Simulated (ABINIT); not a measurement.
The system is Nb2AsC.

```xyz
8
Lattice="3.3572 0.0000 0.0000 -1.6786 2.9075 0.0000 0.0000 0.0000 11.9320" Properties=species:S:1:pos:R:3 pbc="T T T"
Nb    0.0000    1.9383    1.1296
Nb    1.6786    0.9692    7.0955
Nb    1.6786    0.9692   10.8024
Nb    0.0000    1.9383    4.8364
As    0.0000    1.9383    8.9490
As    1.6786    0.9692    2.9830
C     0.0000    0.0000    0.0000
C     0.0000    0.0000    5.9660
```

The cell comes from a database or a generator and needn't be the stable form of this composition.

* Program: ABINIT 10.8.3 (patched build)
* Task: single point
* Functional: PBEsol
* Potentials or basis: JTH PAW PBE v2.0
* Cutoff: 517 eV
* k mesh: 9 × 9 × 3
* Occupations: fermi-dirac, width 0.05 eV
* Spin: no spin polarisation

On this cell: pressure -8.1 GPa; largest force 0.365 eV/Å; band gap on the k mesh none (metal or under the smearing width).

The same run follows on a disturbed copy (atoms moved at random, drawn with an rms of 0.05 Å):

```
CELL_PARAMETERS angstrom
3.35724 0.00000 0.00000
-1.67862 2.90746 0.00000
0.00000 0.00000 11.93196
ATOMIC_POSITIONS crystal
Nb 0.32165 0.66605 0.09406
Nb 0.67598 0.34063 0.59520
Nb 0.65948 0.31513 0.90675
Nb 0.33510 0.67668 0.40348
As 0.34854 0.67761 0.74800
As 0.67390 0.34247 0.24554
C 0.00905 0.00297 0.99626
C 0.99939 0.01153 0.49944
```

Q: What does the disturbed cell give?

A: The energy (extrapolated to zero smearing) moves by +11.6 meV/atom; pressure -7.7 GPa; largest force 0.884 eV/Å; band gap on the k mesh none (metal or under the smearing width).

Forces on the atoms (eV/Å):
```
Nb   0.674  0.120 -0.558
Nb  -0.270  0.113 -0.691
Nb   0.147  0.772 -0.248
Nb   0.024 -0.017  0.439
As  -0.137 -0.303  0.264
As  -0.275 -0.124  0.509
C   -0.536 -0.461  0.415
C    0.374 -0.100 -0.129
```

Stress tensor (GPa, compression positive):
```
-8.37  0.04 -0.12
 0.04 -8.32 -0.43
-0.12 -0.43 -6.46
```

Caveats: the PAW data sets were made with another functional, which shifts forces and pressure a little.

Run times: of two timed runs behind this (PBEsol single point; inputs of 8 atoms), the shorter took 74 s of wall time and the longer 6.1 min, on 4 MPI ranks of Arm Neoverse V1. Launch command: `mpirun --bind-to none -np 4 abinit run.abi > log 2>&1`. The hosts were shared, so the times are rough.
